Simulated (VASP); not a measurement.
# CsI (Fm-3m) in VASP: further runs, part 2 of 3

VASP 6.6.1. Earlier steps stand in the parts before.

## 3. Single point, PBE

The input, INCAR:

```
PREC = Accurate
ENCUT = 520
EDIFF = 1E-6
ISMEAR = -1
SIGMA = 0.04
LREAL = F
LASPH = T
NELM = 100
ALGO = Normal
ISIF = 2
LWAVE = F
LCHARG = F
GGA = PE
NBANDS = 15
```

The input, KPOINTS:

```
Automatic mesh
0
Gamma
  3 3 3
```

The input, POSCAR:

```
CsI
1.0
    0.0000000000      3.9050812520      3.9050812520
    3.9050812520      0.0000000000      3.9050812520
    3.9050812520      3.9050812520      0.0000000000
Cs I
1 1
Direct
    0.0000000000      0.0000000000      0.0000000000
    0.5000000000      0.5000000000      0.5000000000
```

Potentials or basis: VASP PAW PBE potentials, release 64 (Cs_sv, I).

On the command line:

```
$ cat potpaw_PBE.64/Cs_sv/POTCAR potpaw_PBE.64/I/POTCAR > POTCAR
$ mpirun -np 1 vasp_std > vasp.out
```

OUTCAR:

```text
PREC = Accurate
   ENCUT = 520
   EDIFF = 1E-6
   ISMEAR = -1
   LREAL = F
   LASPH = T
   NELM = 100
   ISIF = 2
   GGA = PE

 ion  position               nearest neighbor table
   1  0.000  0.000  0.000-
   2  0.500  0.500  0.500-

  LATTYP: Found a face centered cubic cell.
 ALAT       =     7.8101625040

  Lattice vectors:

 A1 = (   0.0000000000,   3.9050812520,   3.9050812520)
 A2 = (   3.9050812520,   0.0000000000,   3.9050812520)
 A3 = (   3.9050812520,   3.9050812520,   0.0000000000)

Analysis of symmetry for initial positions (statically):
=====================================================================
 Subroutine PRICEL returns:
 Original cell was already a primitive cell.

 Routine SETGRP: Setting up the symmetry group for a
 face centered cubic supercell.

 Subroutine GETGRP returns: Found 48 space group operations
 (whereof 48 operations were pure point group operations)
 out of a pool of 48 trial point group operations.

The static configuration has the point symmetry O_h .

Analysis of symmetry for dynamics (positions and initial velocities):
=====================================================================
 Subroutine PRICEL returns:
 Original cell was already a primitive cell.

 Routine SETGRP: Setting up the symmetry group for a
 face centered cubic supercell.

 Subroutine GETGRP returns: Found 48 space group operations
 (whereof 48 operations were pure point group operations)
 out of a pool of 48 trial point group operations.

The dynamic configuration has the point symmetry O_h .

 Subroutine INISYM returns: Found 48 space group operations
 (whereof 48 operations are pure point group operations),
 and found     1 'primitive' translations

----------------------------------------------------------------------------------------

                                     Primitive cell

  volume of cell :     119.1023

  direct lattice vectors                    reciprocal lattice vectors
     0.000000000  3.905081252  3.905081252    -0.128038309  0.128038309  0.128038309
     3.905081252  0.000000000  3.905081252     0.128038309 -0.128038309  0.128038309
     3.905081252  3.905081252  0.000000000     0.128038309  0.128038309 -0.128038309

  length of vectors
     5.522618869  5.522618869  5.522618869     0.221768856  0.221768856  0.221768856

  position of ions in fractional coordinates (direct lattice)
     0.000000000  0.000000000  0.000000000
     0.500000000  0.500000000  0.500000000

  ion indices of the primitive-cell ions
   primitive index   ion index
                 1           1
                 2           2

----------------------------------------------------------------------------------------

 KPOINTS: Automatic mesh

Automatic generation of k-mesh.
 Grid dimensions read from file:
 generate k-points for:    3    3    3

 Generating k-lattice:

  Cartesian coordinates                     Fractional coordinates (reciprocal lattice)
    -0.042679436  0.042679436  0.042679436     0.333333333  0.000000000  0.000000000
     0.042679436 -0.042679436  0.042679436     0.000000000  0.333333333  0.000000000
     0.042679436  0.042679436 -0.042679436     0.000000000  0.000000000  0.333333333

  Length of vectors
     0.073922952  0.073922952  0.073922952

  Shift w.r.t. Gamma in fractional coordinates (k-lattice)
     0.000000000  0.000000000  0.000000000

 Subroutine IBZKPT returns following result:
 ===========================================

 Found      4 irreducible k-points:

 Following reciprocal coordinates:
            Coordinates               Weight
  0.000000  0.000000  0.000000      1.000000
  0.333333  0.000000  0.000000      8.000000
  0.333333  0.333333  0.000000      6.000000
 -0.333333  0.333333  0.000000     12.000000
   k-points           NKPTS =      4   k-points in BZ     NKDIM =      4   number of bands    NBANDS=     15
   number of dos      NEDOS =    301   number of ions     NIONS =      2
   total plane-waves  NPLWV =  74088
   dimension x,y,z NGX =    42 NGY =   42 NGZ =   42
   dimension x,y,z NGXF=    84 NGYF=   84 NGZF=   84
   ions per type =               1   1
   NGX,Y,Z   is equivalent  to a cutoff of  12.64, 12.64, 12.64 a.u.
   NGXF,Y,Z  is equivalent  to a cutoff of  25.29, 25.29, 25.29 a.u.
 SYSTEM =  unknown system
   PREC   = accura    normal or accurate (medium, high low for compatibility)
   ISTART =      0    job   : 0-new  1-cont  2-samecut
   ICHARG =      2    charge: 1-file 2-atom 10-const
   ISPIN  =      1    spin polarized calculation?
   LNONCOLLINEAR =      F non collinear calculations
   LSORBIT =      F    spin-orbit coupling
   LASPH  =      T    aspherical Exc in radial PAW
   ENCUT  =  520.0 eV  38.22 Ry    6.18 a.u.  10.27 10.27 10.27*2*pi/ulx,y,z
   NELM   =    100;   NELMIN=  2; NELMDL= -5     # of ELM steps
   EDIFF  = 0.1E-05   stopping-criterion for ELM
   LREAL  =      F    real-space projection
   EDIFFG = 0.1E-04   stopping-criterion for IOM
   NSW    =      0    number of steps for IOM
   IBRION =     -1    ionic relax: 0-MD 1-quasi-New 2-CG
   NFREE  =      0    steps in history (QN), initial steepest desc. (CG)
   ISIF   =      2    stress and relaxation
   ISYM   =      2    0-nonsym 1-usesym 2-fastsym
   POTIM  = 0.5000    time-step for ionic-motion
   TEBEG  =    0.0;   TEEND  =   0.0 temperature during run
   PSTRESS=    0.0 pullay stress
   NELECT =      16.0000    total number of electrons
   NUPDOWN=      -1.0000    fix difference up-down
   EMIN   =  10.00;   EMAX   =-10.00  energy-range for DOS
   EFERMI =   0.00;   METHOD = LEGACY
   ISMEAR =    -1;   SIGMA  =   0.04  broadening in eV -4-tet -1-fermi 0-gaus
   EFERMI_NEDOS =   21; number of points for ismear=-14 and -15
   IALGO  =     38    algorithm
   IMIX   =      4    mixing-type and parameters
     AMIX     =   0.40;   BMIX     =  1.00
     AMIX_MAG =   1.60;   BMIX_MAG =  1.00
  volume/ion in A,a.u.               =      59.55       401.87
  Fermi-wavevector in a.u.,A,eV,Ry     =   0.838445  1.584432  9.564767  0.702991
  Thomas-Fermi vector in A             =   1.952501
   LORBIT       =      0    0 simple, 1 ext, 2 COOP (PROOUT), +10 PAW based schemes
   GGA     = PE    functional components
   LHFCALC =     F    Hartree Fock is set to
   AEXX    =    0.0000 exact exchange contribution
   IVDW    =     0    specifies the selected vdW correction
   LEPSILON=     F    determine dielectric tensor
   LRPA    =     F    only Hartree local field effects (RPA)
 non-spin polarized calculation
  energy-cutoff  :      520.00
  volume of cell :      119.10
 maximum number of plane-waves:      3210
 NGX is ok and might be reduce to    42
   NGX = 21   NGY = 21   NGZ = 21

 number of electron      15.9999997 magnetization

 Free energy of the ion-electron system (eV)
  ---------------------------------------------------
  ext. energy  EPLUGINS =         0.00000000
  ---------------------------------------------------
  free energy    TOTEN  =        -5.50418494 eV

  energy without entropy =       -5.50418494  energy(sigma->0) =       -5.50418494

 E-fermi :   0.2301     XC(G=0):  -6.7242

 val. band max:       -0.7506339813   @ k =   0.0000   0.0000   0.0000
 cond. band min:       3.1433924193   @ k =   0.0000   0.0000   0.0000
 fundamental gap:      3.8940264006
 Fermi energy:         0.2300620306

 k-point     1 :       0.0000    0.0000    0.0000
  band No.  band energies     occupation
      1     -20.7154      2.00000
      2     -10.9376      2.00000
      3      -7.5121      2.00000
      4      -7.5121      2.00000
      5      -7.5121      2.00000
      6      -0.7506      2.00000
      7      -0.7506      2.00000
      8      -0.7506      2.00000
      9       3.1434      0.00000
     10       4.9136      0.00000
     11       4.9136      0.00000
     12       4.9136      0.00000
     13       5.4622      0.00000
     14       5.4622      0.00000
     15       8.0743      0.00000
[... 37 lines left out ...]
 k-point     4 :      -0.3333    0.3333    0.0000
  band No.  band energies     occupation
      1     -20.7065      2.00000
      2     -10.9402      2.00000
      3      -7.6243      2.00000
      4      -7.5391      2.00000
      5      -7.5171      2.00000
      6      -1.2511      2.00000
      7      -1.0208      2.00000
      8      -0.9860      2.00000
      9       4.7462      0.00000
     10       5.5776      0.00000
     11       5.9819      0.00000
     12       6.5103      0.00000
     13       6.6210      0.00000
     14       7.3866      0.00000
     15       8.5241      0.00000

------------------------ aborting loop because EDIFF is reached ----------------------------------------

  FORCE on cell =-STRESS in cart. coord.  units (eV):
  Direction    XX          YY          ZZ          XY          YZ          ZX
  --------------------------------------------------------------------------------------
  -------------------------------------------------------------------------------------
  Total        0.1355479      0.1355479      0.1355479      0.0000000      0.0000000      0.0000000
  in kB        1.8234056      1.8234056      1.8234056      0.0000000      0.0000000      0.0000000
  external PRESSURE =       1.8234056 kB  Pullay stress =       0.0000000 kB

 VOLUME and BASIS-vectors are now :
 -----------------------------------------------------------------------------
  energy-cutoff  :      520.00
  volume of cell :      119.10
      direct lattice vectors                 reciprocal lattice vectors
     0.000000000  3.905081252  3.905081252    -0.128038309  0.128038309  0.128038309
     3.905081252  0.000000000  3.905081252     0.128038309 -0.128038309  0.128038309
     3.905081252  3.905081252  0.000000000     0.128038309  0.128038309 -0.128038309

 POSITION                                       TOTAL-FORCE (eV/Angst)
 -----------------------------------------------------------------------------------
      0.00000      0.00000      0.00000        -0.000000      0.000000      0.000000
      3.90508      3.90508      3.90508         0.000000     -0.000000     -0.000000
 -----------------------------------------------------------------------------------
    total drift:                               -0.000000     -0.000000     -0.000000

  FREE ENERGIE OF THE ION-ELECTRON SYSTEM (eV)
  ---------------------------------------------------
  free  energy   TOTEN  =        -5.5041849396 eV

  energy  without entropy=       -5.5041849396  energy(sigma->0) =       -5.50418494
```

OSZICAR:

```text
N       E                     dE             d eps       ncg     rms          rms(c)
DAV:   1     0.889488743021E+02    0.88949E+02   -0.59906E+03   120   0.860E+02
DAV:   2     0.242626415170E+01   -0.86523E+02   -0.78817E+02   178   0.139E+02
DAV:   3    -0.552043998085E+01   -0.79467E+01   -0.79117E+01   148   0.462E+01
DAV:   4    -0.564534435992E+01   -0.12490E+00   -0.12489E+00   156   0.709E+00
DAV:   5    -0.564659348926E+01   -0.12491E-02   -0.12489E-02   148   0.733E-01    0.160E+00
DAV:   6    -0.550357123385E+01    0.14302E+00   -0.15606E-01   148   0.159E+00    0.117E+00
DAV:   7    -0.549022416045E+01    0.13347E-01   -0.13004E-01   155   0.146E+00    0.687E-01
DAV:   8    -0.550311805568E+01   -0.12894E-01   -0.14246E-02   120   0.623E-01    0.883E-02
DAV:   9    -0.550386072912E+01   -0.74267E-03   -0.12339E-03   148   0.167E-01    0.645E-02
DAV:  10    -0.550417595415E+01   -0.31523E-03   -0.36809E-04   120   0.104E-01    0.425E-02
DAV:  11    -0.550417632645E+01   -0.37230E-06   -0.38538E-05   148   0.277E-02    0.469E-03
DAV:  12    -0.550418490915E+01   -0.85827E-05   -0.12690E-05   134   0.212E-02    0.605E-03
DAV:  13    -0.550418493957E+01   -0.30418E-07   -0.31495E-07   102   0.296E-03
   1 F= -.55041849E+01 E0= -.55041849E+01  d E =-.786609E-11
```

It took 13 s on 1 thread of Intel Xeon Platinum 8259CL at 2.50GHz (Skylake/Cascade Lake), shared host; peak memory 0.24 GiB.

What came out:

| Property | Result |
| --- | --- |
| Free energy | -5.5042 eV |
| Pressure | 0.2 GPa |
| Band gap on the k mesh | 3.89 eV, direct |

Caveat: the k mesh is coarse (spacing up to 0.46 Å⁻¹), so the values aren't converged; spin-orbit coupling is left out, which moves the levels of the heavy elements.

(Part 2 of 3 ends here.)
